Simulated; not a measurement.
NaNiO2: equation of state with PBEsol

NaNiO2:

```
Ni Na O
1.0
     2.66500   -1.43000    0.00000
     2.66500    1.43000    0.00000
    -1.95766    0.00000    5.23600
Ni Na O
1 1 2
Direct
  0.00000 0.00000 0.00000
  0.50000 0.50000 0.50000
  0.72200 0.72200 0.20500
  0.27800 0.27800 0.79500
```

```yaml
Program: an electronic-structure code
Task: equation of state
Functional: PBEsol
Potentials_or_basis: built-in PAW
Cutoff: 420 eV
Density_cutoff: 1680 eV
k_mesh: 11 × 11 × 5
Occupations: fermi-dirac, width 0.05 eV
Spin: collinear spin, ferromagnetic start
Starting_moments: "[1.0, 0.0, 0.0, 0.0] μB"
```

```yaml
Equilibrium_volume: 9.53 Å³/atom
Bulk_modulus_at_fixed_shape_and_positions: 164 GPa
Pressure_derivative_of_the_bulk_modulus: 4.7
```

Energy against volume, from the lowest point:
```
volume (Å³/atom)  energy (meV/atom)
           9.378               1.13
           9.578               0.00
           9.778               3.02
           9.977               9.73
          10.177              19.77
          10.376              32.67
          10.576              48.17
```

All runs of the series together: 46 s on 2 threads of Intel(R) Xeon(R) 6975P-C (Granite Rapids), on a shared host.

Caveat: the cell was scaled at fixed shape and fractional positions, which overstates the stiffness of a crystal with free parameters, most of all of layers and chains.
